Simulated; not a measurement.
## Calculated coordination and ⁴⁷Ti quadrupole coupling for Ti₅Ge₃

Cell: a COD entry whose atoms were relaxed with PBE, the cell held.

Space group P6_3/mcm (No. 193); a = 7.5370, c = 5.2230 Å, γ = 120.00°.

| site | Wyckoff | site symmetry | x | y | z |
| --- | --- | --- | --- | --- | --- |
| Ti1 | 4d | 3.2 | 0.3333 | 0.6667 | 0.0000 |
| Ti5 | 6g | m2m | 0.2498 | 0.0000 | 0.2500 |
| Ge | 6g | m2m | 0.6101 | 0.0000 | 0.2500 |

One atom of each set is listed.

The numbers come from a DFT calculation (PBE, plane waves and PAW (field gradients read without the response of the frozen cores, which leaves them typically 4 to 6 % off), scalar-relativistic, 420 eV cutoff, Γ-centred 5×5×7 k-points, Fermi–Dirac smearing 0.05 eV).

Q(⁴⁷Ti) = 302.0 mb.

(1) Rank these Ti sites by |C_Q|, smallest first.
A. Ti1: 8 Ti at 2.61–3.16 Å, 6 Ge at 2.67 Å
B. Ti5: 5 Ge at 2.58–2.82 Å, 10 Ti at 3.16–3.26 Å

## Answers

(1) A (13.0 MHz, η = 0.00), B (27.2 MHz, η = 0.09).

An axis of threefold or higher order runs through Ti1, so V_zz lies along it and η is zero.

The run finds no gap above 0.1 eV (a metal, or nearly one), so the gradients can move by 10 % or more with the k-mesh.

Run time: the run behind this (16 atoms in its input) took 53 s on one thread of AMD EPYC 9R45 (Zen 5), with a peak memory of 0.95 GiB. Launch command: `dft run input.yaml --threads 1 --pin off --max-ram 3072MiB --backend cpu --events-out ev --progress --plain --runs-dir out`. The host was shared, so the time is rough. The program was a development build.
